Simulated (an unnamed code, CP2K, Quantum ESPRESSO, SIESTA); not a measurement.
TiSeS: 4 runs at one level of theory

```
Se Ti S
1.0
     3.48827    0.00000    0.00000
    -1.74413    3.02093    0.00000
     0.00000    0.00000    6.18189
Se Ti S
1 1 1
Cartesian
  1.7441 1.0070 1.5035
  0.0000 2.0140 6.0952
  0.0000 0.0000 4.7651
```

The cell comes from a database or a generator and needn't be the stable form of this composition.

Alike in all runs: task band structure; functional LDA; k mesh 9 × 9 × 5; occupations fermi-dirac, width 0.05 eV; no spin polarisation; no spin-orbit coupling. LDA stands for any of its common fits. Pressure is positive in compression and, in plane waves, holds the error of the finite cutoff.

```json
{"program and potentials": "CP2K, GTH_POTENTIALS Se GTH-PADE-q6, Ti GTH-PADE-q12, S GTH-PADE-q6; TZVP-MOLOPT-PBE-GTH basis", "plane-wave cutoff (eV)": "-", "notes": "atomic basis; 8 valence electrons an atom on average", "pressure (GPa)": "-4.86", "largest force (eV/Å)": "0.250"}
{"program and potentials": "SIESTA, files PseudoDojo sr-lda-0.4.1-standard, DZP (energy shift 0.003 Ry; two zetas on semicore shells)", "plane-wave cutoff (eV)": "-", "notes": "atomic basis; 11.33 valence electrons an atom on average", "pressure (GPa)": "-3.91", "largest force (eV/Å)": "0.406"}
{"program and potentials": "Quantum ESPRESSO, GBRV 1.5 LDA", "plane-wave cutoff (eV)": "612", "notes": "8 valence electrons an atom on average", "pressure (GPa)": "-5.15", "largest force (eV/Å)": "0.308"}
{"program and potentials": "unnamed code, all-electron LAPW, scalar-relativistic", "plane-wave cutoff (eV)": "-", "notes": "-", "pressure (GPa)": "-5.16", "largest force (eV/Å)": "0.317"}
```

Force on atom 3 (S), eV/Å:

```tsv
program and potentials	x	y	z
CP2K, GTH_POTENTIALS Se GTH-PADE-q6, Ti GTH-PADE-q12, S GTH-PADE-q6; TZVP-MOLOPT-PBE-GTH basis	0.000	0.000	0.250
SIESTA, files PseudoDojo sr-lda-0.4.1-standard, DZP (energy shift 0.003 Ry; two zetas on semicore shells)	0.000	0.000	0.141
Quantum ESPRESSO, GBRV 1.5 LDA	0.000	0.000	0.308
unnamed code, all-electron LAPW, scalar-relativistic	0.000	0.000	0.317
```

The pressure spans -5.16 (unnamed code, all-electron LAPW, scalar-relativistic) to -3.91 GPa (SIESTA, files PseudoDojo sr-lda-0.4.1-standard, DZP (energy shift 0.003 Ry; two zetas on semicore shells)), with all-electron results at -5.16. Rows in atomic bases carry the error of their basis and grid, which can be large.

Differences between rows come from potentials, basis sets and numerical settings, since the functional is the same but for its coding. Runs on potential files found faulty are left out.

Wall time with 3 atoms in the input: LDA band structure in the unnamed code, 19 s on 2 threads. Time covers all that its run computed. The hosts were shared, and the unnamed code was a development build. Quantum ESPRESSO was version 7.5.
